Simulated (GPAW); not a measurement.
# ZrSe2 (P-3m1) in GPAW: notebook

One crystal, ZrSe2, is run at these levels: LDA+U, PBEsol, PBE+U; tasks: band structure.

Everything below comes from runs of GPAW 26.7.0. Logs are shortened: lines on timing, memory, paths and dates and some standing lists are left out, and cuts for length are marked. The log counts tension as positive stress, the text compression.

**What was measured.**

“Stress-Tuned Optical Transitions in Layered 1T-MX2 (M= Hf, Zr, Sn; X= S, Se) Crystals”, 2022, arxiv:2210.12074 quotes, for a bulk crystal of ZrSe2: band gap 1.2 eV (indirect).

The runs below are set against these values where they give the same quantity.

## Step 1: The crystal as given

It takes space group P-3m1 (No. 164, trigonal). Conventional cell: a = 3.798 Å, b = 3.798 Å, c = 6.192 Å, α = 90.00°, β = 90.00°, γ = 120.00°. Zr (site symmetry -3m) is surrounded by 6 Se at 2.68 Å. Around Se (site symmetry 3m) lie 3 Zr at 2.68 Å.

## Step 2: Band structure, LDA+U

File run.py:

```python
from ase import Atoms
from ase.dft.bandgap import bandgap
from ase.io import write
from ase.units import GPa
from gpaw import GPAW, PW

atoms = Atoms(['Zr', 'Se', 'Se'],
              cell=[[3.798, 0.0, 0.0],
                    [-1.899, 3.2891644836, 0.0],
                    [0.0, 0.0, 6.192]],
              scaled_positions=[[0.0, 0.0, 0.0],
                                [0.6666666667, 0.3333333333, 0.75],
                                [0.3333333333, 0.6666666667, 0.25]],
              pbc=True)

calc = GPAW(mode=PW(600),
            xc='LDA',
            kpts={'size': (6, 6, 3), 'gamma': True},
            occupations={'name': 'fermi-dirac', 'width': 0.05},
            setups={'Zr': ':d,3.0'},
            nbands=24,
            convergence={'density': 1e-05, 'energy': 1e-05},
            maxiter=150,
            txt='gpaw.txt')
atoms.calc = calc
energy = atoms.get_potential_energy()
forces = atoms.get_forces()
stress = atoms.get_stress()
calc.write('gs.gpw')
write('result.traj', atoms)
print(f'Energy: {energy:.6f} eV')
print('Forces (eV/A):')
print(forces.round(4))
print('Stress (GPa):', (stress / GPa).round(3))
print('Fermi level:', round(calc.get_fermi_level(), 4), 'eV')
print(f'Gap: {bandgap(calc)[0]:.4f} eV, direct: {bandgap(calc, direct=True)[0]:.4f} eV')

path = atoms.cell.bandpath('GMKGALHA,LM,KH', npoints=60, eps=1e-4)
bs_calc = calc.fixed_density(kpts=path, symmetry='off', nbands=39,
                             convergence={'bands': 'CBM+6.0', 'eigenstates': 1e-6}, txt='bands.txt')
bs = bs_calc.band_structure()
bs.write('bs.json')
print(f'Gap on the path: {bandgap(bs_calc)[0]:.4f} eV')
```

Potentials or basis: the program's PAW data sets (release 1.2.1) made for this functional, pw.

Command:

```
$ OMP_NUM_THREADS=1 python run.py
```

gpaw.txt:

```text
__  _  _
 | _ |_)|_||  |
 |__||  | ||/\| - 26.7.0

Input parameters:
  mode=PW(ecut=600.0),
  convergence={'density': 1e-05, 'energy': 1e-05},
  kpts=MonkhorstPack(size=(6, 6, 3), gamma=True),
  maxiter=150,
  nbands=24,
  occupations=Occupations(name='fermi-dirac', width=0.05),
  setups={'Zr': ':d,3.0'},
  xc=XC(name='LDA')

Diagonalizing LCAO Hamiltonian
Converting LCAO to pw mode

            Se

        Se

       Zr

Atoms  # Å, Bohr magnetons
|   | symbol |         x |        y |        z |    initial magnetic moments |
|---|--------|-----------|----------|----------|-----------------------------|
| 0 |     Zr |  0.000000 | 0.000000 | 0.000000 | ( 0.0000,  0.0000,  0.0000) |
| 1 |     Se |  1.899000 | 1.096388 | 4.644000 | ( 0.0000,  0.0000,  0.0000) |
| 2 |     Se | -0.000000 | 2.192776 | 1.548000 | ( 0.0000,  0.0000,  0.0000) |

Unit cell  # Å
| periodic |         x |        y |        z |  lengths |     angles |
|----------|-----------|----------|----------|----------|------------|
|      yes |  3.798000 | 0.000000 | 0.000000 | 3.798000 |  90.000000 |
|      yes | -1.899000 | 3.289164 | 0.000000 | 3.798000 |  90.000000 |
|      yes |  0.000000 | 0.000000 | 6.192000 | 6.192000 | 120.000000 |

Number of symmetries: 12
Symmetry operations  # r_c * U_cc + t_c -> r_c
|    | kind |            matrix            |
|----|------|------------------------------|
|  0 |  σ   |  1, 1, 0,  0,-1, 0,  0, 0, 1 |
|  1 |  S6  |  1, 1, 0, -1, 0, 0,  0, 0,-1 |
|  2 |  E   |  1, 0, 0,  0, 1, 0,  0, 0, 1 |
|  3 |  C2  |  1, 0, 0, -1,-1, 0,  0, 0,-1 |
|  4 |  C2  |  0, 1, 0,  1, 0, 0,  0, 0,-1 |
|  5 |  C3  |  0, 1, 0, -1,-1, 0,  0, 0, 1 |
|  6 |  S6  |  0,-1, 0,  1, 1, 0,  0, 0,-1 |
|  7 |  σ   |  0,-1, 0, -1, 0, 0,  0, 0, 1 |
|  8 |  σ   | -1, 0, 0,  1, 1, 0,  0, 0, 1 |
|  9 |  i   | -1, 0, 0,  0,-1, 0,  0, 0,-1 |
| 10 |  C3  | -1,-1, 0,  1, 0, 0,  0, 0, 1 |
| 11 |  C2  | -1,-1, 0,  0, 1, 0,  0, 0,-1 |

BZ-sampling:
  Number of BZ points: 108
  Number of IBZ points: 17

  Monkhorst-Pack size: [6, 6, 3]
  Monkhorst-Pack shift: [0.08333333333333333, 0.08333333333333333, 0.0]

K-points  # in reciprocal-cell coordinates
|     |                                coordinates |     weight |
|-----|--------------------------------------------|------------|
|   0 | (  0.00000000,   0.00000000,   0.00000000) | 0.00925926 |
|   1 | (  0.00000000,   0.00000000,   0.33333333) | 0.01851852 |
|   2 | (  0.16666667,   0.00000000,  -0.33333333) | 0.05555556 |
|   3 | (  0.16666667,   0.00000000,   0.00000000) | 0.05555556 |
|   4 | (  0.16666667,   0.00000000,   0.33333333) | 0.05555556 |
|   5 | (  0.33333333,  -0.16666667,   0.00000000) | 0.05555556 |
|   6 | (  0.33333333,  -0.16666667,   0.33333333) | 0.11111111 |
|   7 | (  0.33333333,   0.00000000,  -0.33333333) | 0.05555556 |
|   8 | (  0.33333333,   0.00000000,   0.00000000) | 0.05555556 |
|   9 | (  0.33333333,   0.00000000,   0.33333333) | 0.05555556 |
| ... |                                            |            |
|  16 | (  0.50000000,   0.50000000,   0.33333333) | 0.05555556 |

Plane wave coefficients: 2595
Cutoff: 600.0 eV

Spin-components: 1 (collinear spins)
Bands:           24
Projectors:      16
Spin-degeneracy: 2
Datatype:        complex128

Parallelization:
  kpt:    1
  domain: 1
  band:   1

Density:
  Valence electrons: 24.0
  Components: 1
  Grid points: [24 24 35]
  Charge: 0.0  # |e|

Potential:
  Grid points: [24 24 35]

species:
  Zr:
    name:    Zirconium
    Z:       40.0
    valence: 12
    core:    28
    charge:  0.0  # [|e|]
    Hubbard: {U: 3.0,  # eV
              l: 2,
              scale: True}
    compensation charges:
      type: gauss
      rc: 0.40  # [Å]
      lmax: 2
    cutoffs:
      filter: 2.39  # [Å]
      core: 1.59  # [Å]
    projectors
    | kind |    occ | energy [eV] | rcut [Å] |
    |------|--------|-------------|----------|
    |   4s |  2.000 |     -54.491 |    1.323 |
    |   5s |  2.000 |      -4.587 |    1.323 |
    |   4p |  6.000 |     -32.510 |    1.334 |
    |   5p |  0.000 |      -1.548 |    1.334 |
    |   4d |  2.000 |      -3.736 |    1.244 |
    |    d |        |      23.475 |    1.244 |

    Using partial waves for Zr as LCAO basis

  Se:
    name:    Selenium
    Z:       34.0
    valence: 6
    core:    28
    charge:  0.0  # [|e|]
    compensation charges:
      type: gauss
      rc: 0.27  # [Å]
      lmax: 2
    cutoffs:
      filter: 1.77  # [Å]
      core: 2.67  # [Å]
    projectors
    | kind |    occ | energy [eV] | rcut [Å] |
    |------|--------|-------------|----------|
    |   4s |  2.000 |     -17.472 |    0.847 |
    |   4p |  4.000 |      -6.656 |    1.005 |
    |    s |        |       9.739 |    0.847 |
    |    p |        |      20.555 |    1.005 |
    |    d |        |       0.000 |    0.847 |

    Using partial waves for Se as LCAO basis

Reference energy: -229820.909977  # eV

eigensolver:
  PPCG
  Converge bands: occupied
  niter=2

density mixing:
  MSR1-Mixer
  Pratt-step length: 0.05
  Maximum mixing coefficient: 0.75
  Old densities: 10
  SVD Regularization: 0.005
  Good broyden scale: 1.0
  Trust region scale: 1.0
  Backstep threshold: 4.0
  History deletion threshold: 6.0
  Fourier metric: weight=20.0, sigma=0.015

occupation numbers:
  Fermi-Dirac:
    width: 0.0500  # eV

poisson solver:
  ecut: 4800.0  # eV

xc functional:
  name: None

convergence criteria:
[... 6 lines left out ...]
|iter     | |      energy | eigst |  dens |
|---------|-|-------------|-------|-------|
|iter:   1| |  -19.119744 | +0.04 |       |
|iter:   2| |  -18.914674 | -1.88 | -1.02 |
|iter:   3| |  -18.324466 | -1.26 | -1.07 |
|iter:   4| |  -18.342849 | -2.72 | -1.62 |
|iter:   5| |  -18.354722 | -3.37 | -1.96 |
|iter:   6| |  -18.352590 | -3.89 | -2.31 |
|iter:   7| |  -18.352804 | -5.30 | -3.13 |
|iter:   8| |  -18.352847 | -6.04 | -3.53 |
|iter:   9| |  -18.352848c| -7.60c| -4.36 |
|iter:  10| |  -18.352848c| -8.10c| -5.01c|

Converged in 10 steps
Energy contributions relative to reference atoms: (reference = -229820.909977)

Energy contributions:
  Kinetic:          20.669279
  Coulomb:         -23.676412
  Zero:              0.372052
  External:          0.000000
  Xc:              -15.717755
  Entropy:          -0.000026
  Spinorbit:         0.000000
  ----------------------------
  Free energy:     -18.352861
  Extrapolated:    -18.352848

dipole moment: (-6.952525, -12.042126, -22.669843)  # |e|*Ang

Fermi level: 5.831
Eigenvalues  # (at kpt = [0.000, 0.000, 0.000])
| band index |      eig [eV] | occ [0-2] |
|------------|---------------|-----------|
|          0 |       -44.742 |     2.000 |
|        ... |               |           |
|          4 |        -7.808 |     2.000 |
|          5 |        -6.525 |     2.000 |
|          6 |         0.762 |     2.000 |
|          7 |         2.778 |     2.000 |
|          8 |         2.778 |     2.000 |
|          9 |         5.404 |     2.000 |
[... 8 lines left out ...]
|         18 |        10.289 |     0.000 |
|         19 |        14.239 |     0.000 |
|        ... |               |           |
|         23 |        18.554 |     0.000 |

Gap: 0.780 eV
Transition (v -> c):
  (s=0, k=0, n=11, [0.00, 0.00, 0.00]) -> (s=0, k=16, n=12, [0.50, 0.50, 0.33])
Direct/indirect transitions are different
Direct gap: 1.552 eV
Transition at: (s=0, k=0, n=11, [0.00, 0.00, 0.00])

Forces  # eV/Ang
|        x |        y |        z |
|----------|----------|----------|
| -0.00000 | -0.00000 |  0.00000 |  # Zr   0
|  0.00000 | -0.00000 | -0.11699 |  # Se   1
| -0.00000 | -0.00000 |  0.11699 |  # Se   2

Stress tensor  # eV/Ang^3
|        x |        y |        z |
|----------|----------|----------|
| 0.007107 | 0.000000 | 0.000000 |
| 0.000000 | 0.007107 | 0.000000 |
| 0.000000 | 0.000000 | 0.001885 |

# Writing to gs.gpw (mode='')
```

It took 70 s on 1 thread of Arm Neoverse V2, shared host; peak memory 0.34 GiB.

What came out:

```
Free energy             : -18.3529 eV
Pressure                : -0.9 GPa
Largest force           : 0.117 eV/Å
Band gap on the k mesh  : 0.78 eV, indirect (least direct gap 1.55 eV)
Band gap along the path : 0.71 eV, indirect (least direct gap 1.55 eV)
```

Forces on the atoms (eV/Å):
```
Zr   0.000  0.000  0.000
Se   0.000  0.000 -0.117
Se   0.000  0.000  0.117
```

Levels at the corners of the path, in eV from the valence-band top:
```
point  band 10  band 11  band 12  band 13  band 14  band 15
    Γ    -0.08    -0.08    -0.01     1.54     1.54     2.05
    M    -2.48    -2.19    -1.42     0.86     3.16     3.45
    K    -2.31    -2.31    -1.82     2.18     3.09     3.09
    Γ    -0.08    -0.08    -0.01     1.54     1.54     2.05
    A    -2.13    -0.24    -0.24     1.51     1.51     2.33
    L    -2.48    -1.12    -1.02     0.71     3.14     3.46
    H    -2.44    -1.98    -1.98     2.31     2.69     2.69
    A    -2.13    -0.24    -0.24     1.51     1.51     2.33
    L    -2.48    -1.12    -1.02     0.71     3.14     3.46
    M    -2.48    -2.19    -1.42     0.86     3.16     3.45
    K    -2.31    -2.31    -1.82     2.18     3.09     3.09
    H    -2.44    -1.98    -1.98     2.31     2.69     2.69
```

[end of part 1 of 2]
